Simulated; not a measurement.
MgTl: frozen-core PAW against all-electron methods

```
Mg Tl
1.0
     3.63500    0.00000    0.00000
     0.00000    3.63500    0.00000
     0.00000    0.00000    3.63500
Mg Tl
1 1
Cartesian
  0.0000 0.0000 0.0000
  1.8175 1.8175 1.8175
```

Atoms are numbered in the order listed.

The conventional cell has a = 3.635 Å, b = 3.635 Å, c = 3.635 Å, α = 90.00°, β = 90.00°, γ = 90.00°. Mg (atom 1) is surrounded by 8 Tl at 3.15 Å. Tl (atom 2) is surrounded by 8 Mg at 3.15 Å.

The cell is COD entry 1523145, as deposited and not checked against the literature; nothing was relaxed. It is an old determination, and later ones may differ.

Levels of theory: DFT, PBE, PAW with the program's default frozen-core files, fully relativistic files with spin-orbit coupling; DFT, PBE, all-electron LAPW, Dirac equation with spin-orbit coupling.

For PAW: a Γ-centred 9×9×9 k mesh, Fermi–Dirac smearing of 0.05 eV, cutoff 420 eV, no spin polarisation. LAPW targets a basis error of 0.5 meV/atom. The runs share mesh, smearing and spin set-up. Plane-wave (PAW) pressures include the program's estimate of the Pulay term.

Stress and pressure are positive in compression.

Levels count from the Fermi level.

PAW results:

```csv
quantity,PAW
pressure (GPa),0.88
highest filled level at R (eV),-1.166
lowest empty level at R (eV),0.129
highest filled level at Γ (eV),-9.539
lowest empty level at Γ (eV),1.553
highest filled level at M (eV),-0.264
lowest empty level at M (eV),6.833
```

Problem. What does LAPW (all electrons) give for the same quantities?

Solution. 
```json
{"quantity": "pressure (GPa)", "LAPW": "0.87"}
{"quantity": "highest filled level at R (eV)", "LAPW": "-1.165"}
{"quantity": "lowest empty level at R (eV)", "LAPW": "0.129"}
{"quantity": "highest filled level at Γ (eV)", "LAPW": "-9.538"}
{"quantity": "lowest empty level at Γ (eV)", "LAPW": "1.553"}
{"quantity": "highest filled level at M (eV)", "LAPW": "-0.265"}
{"quantity": "lowest empty level at M (eV)", "LAPW": "6.833"}
```

Time and hardware: of two timed runs behind this (inputs of 2 atoms), the shorter took 19 s of wall time and the longer 1.7 min, on one thread of Arm Neoverse V1. Launch command: `dft run input.yaml --threads 1 --pin off --max-ram 2048MiB --backend cpu --events-out ev --progress --plain --runs-dir out`. The hosts were shared with other jobs. The program was a development build.
